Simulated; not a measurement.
**YB₃H₁₅N: ¹¹B NMR of the central transition**

Cell: a computed structure from the Materials Project (it need not be an observed phase), taken as it stands.

Space group Cmc2_1 (No. 36); a = 7.9300, b = 7.7891, c = 12.4202 Å.

| site | Wyckoff | site symmetry | x | y | z |
| --- | --- | --- | --- | --- | --- |
| Y | 4a | m.. | 0.5000 | 0.2185 | 0.8667 |
| B3 | 4a | m.. | 0.5000 | 0.2933 | 0.0636 |
| B5 | 8b | 1 | 0.7249 | 0.9395 | 0.8455 |
| H9 | 8b | 1 | 0.6037 | 0.7719 | 0.1305 |
| H13 | 4a | m.. | 0.5000 | 0.5932 | 0.1531 |
| H15 | 4a | m.. | 0.5000 | 0.4198 | 0.0037 |
| H17 | 8b | 1 | 0.3747 | 0.2063 | 0.0393 |
| H21 | 4a | m.. | 0.5000 | 0.3318 | 0.1577 |
| H23 | 8b | 1 | 0.6526 | 0.9975 | 0.7661 |
| H27 | 8b | 1 | 0.7093 | 0.7821 | 0.8432 |
| H31 | 8b | 1 | 0.6649 | 0.9899 | 0.9313 |
| H35 | 8b | 1 | 0.8728 | 0.9858 | 0.8418 |
| N | 4a | m.. | 0.5000 | 0.7224 | 0.1689 |

One atom of each set is listed; the run and its k-mesh use a cell of 40 atoms with edges of 5.56, 5.56, 12.42 Å.

Level of theory: DFT, r2SCAN, plane waves and PAW, scalar-relativistic, 500 eV cutoff, Γ-centred 6×6×3 k-points, Fermi–Dirac smearing 0.05 eV.

¹¹B has I = 3/2 and Q = 40.59 mb (Pyykkö 2018); at 7.05 T its Larmor frequency is ν₀ = 96.3 MHz. Only the quadrupole interaction is simulated: positions count from each site's isotropic chemical shift, and J coupling is left out, as are shift anisotropy and dipolar coupling, which fast spinning averages.

(1) What does the ¹¹B spectrum (fast magic-angle spinning) show for each site?

Results:

(1) 

| site | first shell | C_Q (MHz) | η | P_Q (MHz) | δ_QIS (ppm) | breadth (kHz) |
| --- | --- | --- | --- | --- | --- | --- |
| B3 | 4 H at 1.21–1.24 Å | -0.773 | 0.16 | 0.776 | -1.62 | 0.350 |
| B5 | 4 H at 1.23 Å | 0.106 | 0.71 | 0.115 | -0.0356 | 0.00788 |

δ_QIS = −(ν_Q²/30ν₀²)[I(I+1) − 3/4](1 + η²/3) × 10⁶ ppm with ν_Q = 3|C_Q|/[2I(2I−1)]; it falls as 1/B₀² in ppm, and the breadth as 1/B₀ in kHz.

The largest force is 0.4 eV/Å, so the atoms aren't at the calculated equilibrium and relaxing them would move these values.

Timing: the run behind this (40 atoms in its input) took 3.4 min on one thread of Arm Neoverse V2. Launch command: `dft run input.yaml --threads 1 --pin off --max-ram 2560MiB --backend cpu --events-out ev --progress --plain --runs-dir out`. The host was shared, so the time is rough. The program was a development build.
